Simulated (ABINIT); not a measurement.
# NbC (Niobocarbide) (Fm-3m) in ABINIT: settings compared

The runs below take NbC (Niobocarbide) through equation of state, with revPBE, PW91.

All numbers are computed with ABINIT 10.8.3 (patched build); they aren't measurements. Logs are shortened: lines on timing, memory, paths and dates and some standing lists are left out, and cuts for length are marked. The log counts tension as positive stress, the text compression.

### Step 1. The structure

It takes space group Fm-3m (No. 225, cubic). The conventional cell has a = 4.469 Å, b = 4.469 Å, c = 4.469 Å, α = 90.00°, β = 90.00°, γ = 90.00°. Nb (site symmetry m-3m) is surrounded by 6 C at 2.23 Å. C (site symmetry m-3m) is surrounded by 6 Nb at 2.23 Å.

### Step 2. Equation of state, revPBE

File run.abi:

```
ndtset 7
getwfk -1
scalecart1 3*0.9795861087
scalecart2 3*0.9864848297
scalecart3 3*0.9932883884
scalecart4 3*1.0000000000
scalecart5 3*1.0066227096
scalecart6 3*1.0131594038
scalecart7 3*1.0196128224

pp_dirpath "./"
pseudos "Nb.GGA_PBE-JTH.xml, C.GGA_PBE-JTH.xml"

acell 3.1601309158 3.1601309158 3.1601309158 Angstrom
rprim
     0.0000000000     0.7071067812     0.7071067812
     0.7071067812     0.0000000000     0.7071067812
     0.7071067812     0.7071067812     0.0000000000
ntypat 2
znucl 41 6
natom 2
typat 1 2
xred
     0.0000000000     0.0000000000     0.0000000000
     0.5000000000     0.5000000000     0.5000000000

ecut 625.861884 eV
pawecutdg 45.0
pawxcdev 0

kptopt 1
ngkpt 10 10 10
nshiftk 1
shiftk 0.0 0.0 0.0

ixc 14

nband 13
occopt 3
tsmear 0.00183747

nstep 100
tolvrs 1.0e-9

iomode 3
prtwf 1
prtden 0
prteig 0
prtebands 0
```

Potentials or basis: JTH PAW PBE v2.0.

Started as:

```
$ abinit run.abi > log 2>&1
```

run.abo:

```text
.Version 10.8.3 of ABINIT
 DATASET    1 : space group Fm -3 m (#225); Bravais cF (face-center cubic)
================================================================================
 Values of the parameters that define the memory need for DATASET  1.
     intxc =       0    ionmov =       0      iscf =      17    lmnmax =      18
     lnmax =       6     mgfft =      27  mpssoang =       3    mqgrid =    3001
     natom =       2  nloc_mem =       2    nspden =       1   nspinor =       1
    nsppol =       1      nsym =      48    n1xccc =       1    ntypat =       2
    occopt =       3   xclevel =       2
       mpw =         763          nfft =       19683          nkpt =          47
 PAW method is used; the additional fine FFT grid is defined by:
   mgfftf=        36    nfftf =     46656
================================================================================
================================================================================
[... 71 lines left out ...]
 DATASET    7 : space group Fm -3 m (#225); Bravais cF (face-center cubic)
================================================================================
 Values of the parameters that define the memory need for DATASET  7.
     intxc =       0    ionmov =       0      iscf =      17    lmnmax =      18
     lnmax =       6     mgfft =      30  mpssoang =       3    mqgrid =    3001
     natom =       2  nloc_mem =       2    nspden =       1   nspinor =       1
    nsppol =       1      nsym =      48    n1xccc =       1    ntypat =       2
    occopt =       3   xclevel =       2
       mpw =         866          nfft =       27000          nkpt =          47
 PAW method is used; the additional fine FFT grid is defined by:
   mgfftf=        40    nfftf =     64000
================================================================================
================================================================================

--------------------------------------------------------------------------------
------------- Echo of variables that govern the present computation ------------
--------------------------------------------------------------------------------
 -outvars: echo values of preprocessed input variables --------
            acell      5.9717819529E+00  5.9717819529E+00  5.9717819529E+00 Bohr
              amu      9.29063800E+01  1.20110000E+01
             ecut      2.30000000E+01 Hartree
           getwfk          -1
              ixc          14
           jdtset        1    2    3    4    5    6    7
         kptrlatt       10    0    0      0   10    0      0    0   10
          kptrlen1     5.84987465E+01
          kptrlen2     5.89107230E+01
          kptrlen3     5.93170167E+01
          kptrlen4     5.97178195E+01
          kptrlen5     6.01133133E+01
          kptrlen6     6.05036704E+01
          kptrlen7     6.08890545E+01
            natom           2
            nband          13
           ndtset           7
            ngfft1         27      27      27
            ngfft2         27      27      27
            ngfft3         27      27      27
            ngfft4         27      27      27
            ngfft5         27      27      27
            ngfft6         30      30      30
            ngfft7         30      30      30
          ngfftdg1         36      36      36
          ngfftdg2         36      36      36
          ngfftdg3         36      36      36
          ngfftdg4         40      40      40
          ngfftdg5         40      40      40
          ngfftdg6         40      40      40
          ngfftdg7         40      40      40
             nkpt          47
            nstep         100
             nsym          48
           ntypat           2
           occopt           3
        pawecutdg      4.50000000E+01 Hartree
         pawxcdev           0
           prtden           0
        prtebands           0
           prteig           0
            rprim1     0.0000000000E+00  6.9267198023E-01  6.9267198023E-01
                       6.9267198023E-01  0.0000000000E+00  6.9267198023E-01
                       6.9267198023E-01  6.9267198023E-01  0.0000000000E+00
            rprim2     0.0000000000E+00  6.9755011263E-01  6.9755011263E-01
                       6.9755011263E-01  0.0000000000E+00  6.9755011263E-01
                       6.9755011263E-01  6.9755011263E-01  0.0000000000E+00
            rprim3     0.0000000000E+00  7.0236095512E-01  7.0236095512E-01
                       7.0236095512E-01  0.0000000000E+00  7.0236095512E-01
                       7.0236095512E-01  7.0236095512E-01  0.0000000000E+00
            rprim4     0.0000000000E+00  7.0710678120E-01  7.0710678120E-01
                       7.0710678120E-01  0.0000000000E+00  7.0710678120E-01
                       7.0710678120E-01  7.0710678120E-01  0.0000000000E+00
            rprim5     0.0000000000E+00  7.1178974407E-01  7.1178974407E-01
                       7.1178974407E-01  0.0000000000E+00  7.1178974407E-01
                       7.1178974407E-01  7.1178974407E-01  0.0000000000E+00
            rprim6     0.0000000000E+00  7.1641188486E-01  7.1641188486E-01
                       7.1641188486E-01  0.0000000000E+00  7.1641188486E-01
                       7.1641188486E-01  7.1641188486E-01  0.0000000000E+00
            rprim7     0.0000000000E+00  7.2097514092E-01  7.2097514092E-01
                       7.2097514092E-01  0.0000000000E+00  7.2097514092E-01
                       7.2097514092E-01  7.2097514092E-01  0.0000000000E+00
          spgroup         225
           tolvrs      1.00000000E-09
           tsmear      1.83747000E-03 Hartree
            typat      1  2
           useylm           1
           xangst1     0.0000000000E+00  0.0000000000E+00  0.0000000000E+00
                       2.1889341392E+00  2.1889341392E+00  2.1889341392E+00
           xangst2     0.0000000000E+00  0.0000000000E+00  0.0000000000E+00
                       2.2043496762E+00  2.2043496762E+00  2.2043496762E+00
           xangst3     0.0000000000E+00  0.0000000000E+00  0.0000000000E+00
                       2.2195525683E+00  2.2195525683E+00  2.2195525683E+00
           xangst4     0.0000000000E+00  0.0000000000E+00  0.0000000000E+00
                       2.2345500000E+00  2.2345500000E+00  2.2345500000E+00
           xangst5     0.0000000000E+00  0.0000000000E+00  0.0000000000E+00
                       2.2493487758E+00  2.2493487758E+00  2.2493487758E+00
           xangst6     0.0000000000E+00  0.0000000000E+00  0.0000000000E+00
                       2.2639553458E+00  2.2639553458E+00  2.2639553458E+00
           xangst7     0.0000000000E+00  0.0000000000E+00  0.0000000000E+00
                       2.2783758323E+00  2.2783758323E+00  2.2783758323E+00
            xcart1     0.0000000000E+00  0.0000000000E+00  0.0000000000E+00
                       4.1364860308E+00  4.1364860308E+00  4.1364860308E+00
            xcart2     0.0000000000E+00  0.0000000000E+00  0.0000000000E+00
                       4.1656171738E+00  4.1656171738E+00  4.1656171738E+00
            xcart3     0.0000000000E+00  0.0000000000E+00  0.0000000000E+00
                       4.1943464762E+00  4.1943464762E+00  4.1943464762E+00
            xcart4     0.0000000000E+00  0.0000000000E+00  0.0000000000E+00
                       4.2226875147E+00  4.2226875147E+00  4.2226875147E+00
            xcart5     0.0000000000E+00  0.0000000000E+00  0.0000000000E+00
                       4.2506531479E+00  4.2506531479E+00  4.2506531479E+00
            xcart6     0.0000000000E+00  0.0000000000E+00  0.0000000000E+00
                       4.2782555649E+00  4.2782555649E+00  4.2782555649E+00
            xcart7     0.0000000000E+00  0.0000000000E+00  0.0000000000E+00
                       4.3055063350E+00  4.3055063350E+00  4.3055063350E+00
             xred      0.0000000000E+00  0.0000000000E+00  0.0000000000E+00
                       5.0000000000E-01  5.0000000000E-01  5.0000000000E-01
            znucl       41.00000    6.00000

================================================================================

 chkinp: Checking input parameters for consistency, jdtset=   1.

 chkinp: Checking input parameters for consistency, jdtset=   2.

 chkinp: Checking input parameters for consistency, jdtset=   3.

 chkinp: Checking input parameters for consistency, jdtset=   4.
[... 31 lines left out ...]
 getcut: wavevector=  0.0000  0.0000  0.0000  ngfft=  27  27  27
         ecut(hartree)=     23.000   => boxcut(ratio)=   2.06177

 Fine grid specifications (used for densities):

 getcut: wavevector=  0.0000  0.0000  0.0000  ngfft=  36  36  36
         ecut(hartree)=     45.000   => boxcut(ratio)=   2.03791

--- Pseudopotential description ------------------------------------------------
- pspini: atom type   1  psp file is ./Nb.GGA_PBE-JTH.xml
 Pseudopotential format is: paw10
 basis_size (lnmax)=  6 (lmn_size= 18), orbitals=   0   0   1   1   2   2
 Spheres core radius: rc_sph= 2.22094190
 Shapefunction is BESSEL type: shapef(r,l)=aa(1,l)*jl(q(1,l)*r)+aa(2,l)*jl(q(2,l)*r)
 Radius for shape functions =  1.90969629
 Compensation charge density is not taken into account in XC energy/potential

- pspini: atom type   2  psp file is ./C.GGA_PBE-JTH.xml
 Pseudopotential format is: paw10
 basis_size (lnmax)=  4 (lmn_size=  8), orbitals=   0   0   1   1
 Spheres core radius: rc_sph= 1.50736703
 Shapefunction is SIN type: shapef(r)=[sin(pi*r/rshp)/(pi*r/rshp)]**2
 Radius for shape functions =  1.30052589
 Compensation charge density is not taken into account in XC energy/potential

   3.40575886E+02                                ecore*ucvol(ha*bohr**3)
--------------------------------------------------------------------------------

================================================================================

--- !BeginCycle
iteration_state: {dtset: 1, }
solver: {iscf: 17, nstep: 100, nline: 4, wfoptalg: 10, }
tolerances: {tolvrs: 1.00E-09, }
...

     iter   Etot(hartree)      deltaE(h)  residm     nres2
 ETOT  1  -63.207854920884    -6.321E+01 4.728E-01 4.810E+01
 ETOT  2  -63.249953395444    -4.210E-02 1.435E-02 1.838E+01
 ETOT  3  -63.222559158924     2.739E-02 9.652E-03 6.554E-01
 ETOT  4  -63.223286474480    -7.273E-04 4.198E-03 1.289E-01
 ETOT  5  -63.222935470585     3.510E-04 1.867E-03 9.696E-04
 ETOT  6  -63.222943281235    -7.811E-06 7.056E-04 5.215E-04
 ETOT  7  -63.222942815028     4.662E-07 3.031E-04 5.226E-06
 ETOT  8  -63.222942823404    -8.376E-09 1.113E-04 4.980E-07
 ETOT  9  -63.222942823406    -1.862E-12 5.619E-05 5.909E-08
 ETOT 10  -63.222942823378     2.863E-11 2.053E-05 1.759E-09
 ETOT 11  -63.222942823378    -4.263E-13 8.916E-06 1.031E-09
[... 1249 lines left out ...]
 Cartesian components of stress tensor (hartree/bohr^3)
  sigma(1 1)=  3.74834692E-04  sigma(3 2)=  0.00000000E+00
  sigma(2 2)=  3.74834692E-04  sigma(3 1)=  0.00000000E+00
  sigma(3 3)=  3.74834692E-04  sigma(2 1)=  0.00000000E+00

-Cartesian components of stress tensor (GPa)         [Pressure= -1.1028E+01 GPa]
- sigma(1 1)=  1.10280174E+01  sigma(3 2)=  0.00000000E+00
- sigma(2 2)=  1.10280174E+01  sigma(3 1)=  0.00000000E+00
- sigma(3 3)=  1.10280174E+01  sigma(2 1)=  0.00000000E+00

== END DATASET(S) ==============================================================
================================================================================

 -outvars: echo values of variables after computation  --------
            acell      5.9717819529E+00  5.9717819529E+00  5.9717819529E+00 Bohr
           etotal1    -6.3222942823E+01
           etotal2    -6.3225377977E+01
           etotal3    -6.3227015143E+01
           etotal4    -6.3227923445E+01
           etotal5    -6.3228186595E+01
           etotal6    -6.3227866714E+01
           etotal7    -6.3227022858E+01
            fcart1    -0.0000000000E+00 -0.0000000000E+00 -0.0000000000E+00
                      -0.0000000000E+00 -0.0000000000E+00 -0.0000000000E+00
            fcart2    -0.0000000000E+00 -0.0000000000E+00 -0.0000000000E+00
                      -0.0000000000E+00 -0.0000000000E+00 -0.0000000000E+00
            fcart3    -0.0000000000E+00 -0.0000000000E+00 -0.0000000000E+00
                      -0.0000000000E+00 -0.0000000000E+00 -0.0000000000E+00
            fcart4    -0.0000000000E+00 -0.0000000000E+00 -0.0000000000E+00
                      -0.0000000000E+00 -0.0000000000E+00 -0.0000000000E+00
            fcart5    -0.0000000000E+00 -0.0000000000E+00 -0.0000000000E+00
                      -0.0000000000E+00 -0.0000000000E+00 -0.0000000000E+00
            fcart6    -0.0000000000E+00 -0.0000000000E+00 -0.0000000000E+00
                      -0.0000000000E+00 -0.0000000000E+00 -0.0000000000E+00
            fcart7    -0.0000000000E+00 -0.0000000000E+00 -0.0000000000E+00
                      -0.0000000000E+00 -0.0000000000E+00 -0.0000000000E+00
            rprim1     0.0000000000E+00  6.9267198023E-01  6.9267198023E-01
[... 30 lines left out ...]
           strten6     2.0915801665E-04  2.0915801665E-04  2.0915801665E-04
                       0.0000000000E+00  0.0000000000E+00  0.0000000000E+00
           strten7     3.7483469202E-04  3.7483469202E-04  3.7483469202E-04
                       0.0000000000E+00  0.0000000000E+00  0.0000000000E+00
           xangst1     0.0000000000E+00  0.0000000000E+00  0.0000000000E+00
                       2.1889341392E+00  2.1889341392E+00  2.1889341392E+00
           xangst2     0.0000000000E+00  0.0000000000E+00  0.0000000000E+00
                       2.2043496762E+00  2.2043496762E+00  2.2043496762E+00
           xangst3     0.0000000000E+00  0.0000000000E+00  0.0000000000E+00
                       2.2195525683E+00  2.2195525683E+00  2.2195525683E+00
           xangst4     0.0000000000E+00  0.0000000000E+00  0.0000000000E+00
                       2.2345500000E+00  2.2345500000E+00  2.2345500000E+00
           xangst5     0.0000000000E+00  0.0000000000E+00  0.0000000000E+00
                       2.2493487758E+00  2.2493487758E+00  2.2493487758E+00
           xangst6     0.0000000000E+00  0.0000000000E+00  0.0000000000E+00
                       2.2639553458E+00  2.2639553458E+00  2.2639553458E+00
           xangst7     0.0000000000E+00  0.0000000000E+00  0.0000000000E+00
                       2.2783758323E+00  2.2783758323E+00  2.2783758323E+00
             xred      0.0000000000E+00  0.0000000000E+00  0.0000000000E+00
                       5.0000000000E-01  5.0000000000E-01  5.0000000000E-01
 Calculation completed.
```

Wall time 93 s (1 thread of Arm Neoverse V2, shared host); peak memory 0.15 GiB.

Results:

* Equilibrium volume: 11.37 Å³/atom
* Bulk modulus: 292 GPa
* Pressure derivative of the bulk modulus: 4.4

Energy against volume, from the lowest point:
```csv
volume (Å³/atom),energy (meV/atom)
10.488,71.35
10.711,38.21
10.934,15.94
11.158,3.58
11.381,0.00
11.604,4.35
11.827,15.83
```

Caveat: pressures at fixed basis lie under the slope of the energies; the PAW data sets were made with another functional, which shifts forces and pressure a little.

### Step 3. Equation of state, PW91

run.abi, as its differences from that of step 2:

```diff
@@ -35,3 +35,3 @@
 
-ixc 14
+ixc -109134
```

Potentials or basis: JTH PAW PBE v2.0.

Started as:

```
$ abinit run.abi > log 2>&1
```

Wall time 1.9 min (1 thread of Arm Neoverse V2, shared host); peak memory 0.15 GiB.

It converged, with:

```yaml
Equilibrium_volume: 11.28 Å³/atom
Bulk_modulus: 300 GPa
Pressure_derivative_of_the_bulk_modulus: 4.3
```

Energy against volume, from the lowest point:
| volume (Å³/atom) | energy (meV/atom) |
| --- | --- |
| 10.488 | 57.83 |
| 10.711 | 28.21 |
| 10.934 | 9.36 |
| 11.158 | 0.28 |
| 11.381 | 0.00 |
| 11.604 | 7.60 |
| 11.827 | 22.26 |

Caveat: pressures at fixed basis lie under the slope of the energies; the PAW data sets were made with another functional, which shifts forces and pressure a little.
